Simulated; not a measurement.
## ScB2: the effect of Hubbard term

ScB2:

```xyz
3
Lattice="3.1500 0.0000 0.0000 -1.5750 2.7280 0.0000 0.0000 0.0000 3.5200" Properties=species:S:1:pos:R:3 pbc="T T T"
Sc    0.0000    0.0000    0.0000
B     1.5750    0.9093    1.7600
B     0.0000    1.8187    1.7600
```

Alike in all runs:

```yaml
Program: an electronic-structure code
Task: band structure
Functional: PBEsol
Potentials_or_basis: built-in PAW
Cutoff: "420 eV (not typed: the program's choice for these potentials)"
k_mesh: 10 × 10 × 8
Occupations: fermi-dirac, width 0.05 eV
Spin: no spin polarisation
Path: "[[\"G\", \"M\", \"K\", \"G\", \"A\", \"L\", \"H\", \"A\"], [\"L\", \"M\"], [\"K\", \"H\"]]"
Points_for_each_segment_of_the_path: 14
Hubbard_projectors: ortho-atomic (the default)
Double_counting: fll (the default)
```

```csv
Hubbard term,pressure (GPa)
none,-4.9
Sc d U = 1 eV,-3.6
Sc d U = 2 eV,-2.3
Sc d U = 3 eV,-1.0
Sc d U = 4 eV,0.4
Sc d U = 5 eV,?
Sc d U = 6 eV,3.4
Sc d U = 8 eV,6.7
```

Task: What does the run with Hubbard term Sc d U = 5 eV give?

Result: Pressure 1.9 GPa.

Worked out: A parabola through the other rows of the pressure, of slope 1.5 GPa per eV there, gives 1.9 GPa, against the run's 1.9.

Caveats: the PAW data sets come from PBE, with cores solved anew for the run's functional, which leaves a small shift of forces and pressure; U without spin polarisation on a metal has little footing (some runs); the U is typed as a test and isn't derived for this compound (some runs).

Wall time of the runs with 3 atoms in the input: PBEsol band structure, 0.87 s; PBEsol+U band structure (7 runs), 1.2 to 1.5 s each. They ran on 2 threads of AMD EPYC 9R45 (Zen 5). Launch command: `dft run input.yaml --threads 2 --pin off --max-ram 5632MiB --backend cpu --events-out ev --progress --plain --runs-dir out`. This isn't a like-for-like benchmark. The hosts were shared with other jobs. The program was a development build.
